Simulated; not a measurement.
## ScPd₃: pressure against volume per atom

Periodic Kohn-Sham DFT of a crystal at fixed atoms; pressure and stress are positive in compression; the energy is the free energy less that of spherical unpolarised free atoms; site moments are those in the method's own spheres, positive along +z. The results are calculated, by an electronic-structure code.

Cell of the first row (space group Pm-3m, No. 221):
```
CELL_PARAMETERS angstrom
3.88800 0.00000 0.00000
0.00000 3.88800 0.00000
0.00000 0.00000 3.88800
ATOMIC_POSITIONS crystal
Sc 0.00000 0.00000 0.00000
Pd 0.00000 0.50000 0.50000
Pd 0.50000 0.00000 0.50000
Pd 0.50000 0.50000 0.00000
```

Settings of every row: method all-electron PAW; functional PBEsol; relativity scalar; k mesh 8x8x8; filling fermi-dirac; smearing width 0.05 eV; nucleus gaussian.

Atom start moment: 0 on all atoms.

| row | volume per atom (Å³) | pressure (GPa) |
| --- | --- | --- |
| 1 | 14.693 | 7.719 |
| 2 | 15.318 | ? |
| 3 | 15.631 | -3.288 |
| 4 | 15.787 | -4.767 |
| 5 | 16.256 | -8.699 |

Question: what pressure should row 2 give?

Worked fit of pressure. Take u = (V_r/V)^(2/3) − 1 with V_r = 15.709 Å³ an atom, which is twice the finite (Eulerian) strain; such expansions in the strain, on which the Birch-Murnaghan equation of state is built, carry the rest volume and the bulk modulus. The shown rows have u = 0.04558, 0.00332, -0.0033, -0.02256. Least squares give pressure = −4.038 + 223.597 × u + 753.53 × u² GPa; a straight line predicts inner rows, each left out in turn, worse (root mean square 0.5 against 0.0014 GPa). The rows lie off it by 0.000, -0.001, 0.001, 0.000. The pressure vanishes at u = 0.0171, or V = 15.32 Å³ an atom, and there the bulk modulus at fixed shape and fractions is B = −V dP/dV = (2/3)(1 + u) dP/du = 169 GPa. The withheld row has u = 0.01695, so the fit gives −4.038 + 223.597 × (0.01695) + 753.53 × (0.01695)² = -0.032 GPa.

The calculation gave -0.049 GPa. The fit lies 0.017 GPa (35 % of the value, 0.1 % of the column's range) above it; its largest miss of a shown row is 0.001 GPa.

Cost: 5 timed runs behind this (inputs of 4 atoms) took 11 to 21 s of wall time each (median 12 s), on one thread of Intel Xeon 6975P-C (Granite Rapids). Launch command: `dft run input.yaml --threads 1 --pin off --max-ram 4096MiB --backend cpu --events-out ev --progress --plain --runs-dir out`. The hosts were shared, so the times are rough. The program was a development build.
